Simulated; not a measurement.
CdTe: H interstitial

Method: DFT PBE, scalar-relativistic, plane waves, PAW. Settings: 420 eV cutoff, 2×2×2 k-mesh, shifted by half a step, Gaussian smearing of 0.01 eV, collinear spin.

Host crystal, relaxed:

```
Cd Te
1.0
     4.67673    0.00000    0.00000
    -2.33837    4.05017    0.00000
     0.00000    0.00000    7.66549
Cd Te
2 2
Direct
  0.33333 0.66667 0.00022
  0.66667 0.33333 0.50022
  0.33333 0.66667 0.37478
  0.66667 0.33333 0.87478
```

Supercell of 48 atoms, rows in host cell vectors: 2 0 -1; -2 -2 -1; 0 2 -1. Atoms relax at the host's cell, keeping the symmetry that the supercell leaves at the site. The cell is small, so energies carry finite-size errors of tenths of an eV. The host's Kohn–Sham gap is 0.61 eV. Atoms are taken from and returned to the elements' standard states.

Spin-orbit coupling is left out, which matters for the bands and energies of heavy elements.

Defect: H interstitial at (0.000, 0.000, 0.188) of the host cell.

What is the formation energy of the neutral defect?

2.15 eV.

Does the neutral defect carry a moment, and how do its surroundings relax?

It changes the cell's moment by 1.00 μB. The nearest neighbours before are 3 Cd at 3.06 Å, 3 Te at 3.06 Å; after relaxation the atoms near the site are 3 Cd at 3.04 Å, 3 Te at 3.04 Å; the largest move is 0.04 Å.

Cost: 5 of the runs behind this (inputs of 2 to 49 atoms) took 4.1 s to 23 min of wall time each (median 11 s), on 1 to 4 threads of Arm Neoverse V1 or Intel Xeon at 2.5 GHz (Skylake/Cascade Lake), where recorded. Of these: PBE single point (48 atoms), 2.2 min on 4 threads; PBE relaxation (49 atoms), 23 min on 4 threads. This isn't a like-for-like benchmark. Some machines were shared, and the program was a development build.
